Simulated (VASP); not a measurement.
Zr:

```
Zr
1.0
    -1.81000    1.81000    1.81000
     1.81000   -1.81000    1.81000
     1.81000    1.81000   -1.81000
Zr
1
Direct
  0.00000 0.00000 0.00000
```

This isn't the form of Zr at room conditions, which is hcp.

* Program: VASP 6.6.1
* Task: relaxation of cell and atoms
* Functional: PBEsol
* Dispersion: D3(BJ)
* Potentials or basis: VASP PAW PBE potentials, release 64 (Zr_sv)
* Cutoff: 600 eV
* k mesh: 10 × 10 × 10
* Occupations: fermi-dirac, width 0.05 eV
* Spin: no spin polarisation

At the start: pressure -10.8 GPa; volume 23.72 Å³/atom.

How do energy, volume and symmetry change on relaxing?

Over 6 steps the energy falls by 113.9 meV/atom and the volume is 20.70 Å³/atom (-12.7 %); space group Im-3m (No. 229, to 0.05 Å).

Step by step:
```csv
step,energy change (eV),largest force (eV/Å),pressure (GPa),volume (Å³)
1,0.0000,0.0000,-10.81,23.72
2,-0.0401,0.0000,12.53,18.64
3,-0.1139,0.0000,-0.08,20.71
4,-0.1139,0.0000,0.19,20.65
5,-0.1139,0.0000,-0.13,20.72
6,-0.1139,0.0000,0.00,20.70
```

Final structure:
```
CELL_PARAMETERS angstrom
-1.72959 1.72959 1.72959
1.72959 -1.72959 1.72959
1.72959 1.72959 -1.72959
ATOMIC_POSITIONS crystal
Zr 0.00000 0.00000 0.00000
```

Caveat: the PAW data sets were made with another functional, which shifts forces and pressure a little; pairwise dispersion overbinds metals, which lowers pressure and volume.

Run time: the PBEsol+D3(BJ) cell relaxation behind this took 2.6 min on one MPI rank of Intel Xeon Platinum 8175M (Skylake/Cascade Lake). The command was `mpirun -np 1 vasp_std > vasp.out`. The host was shared with other jobs.
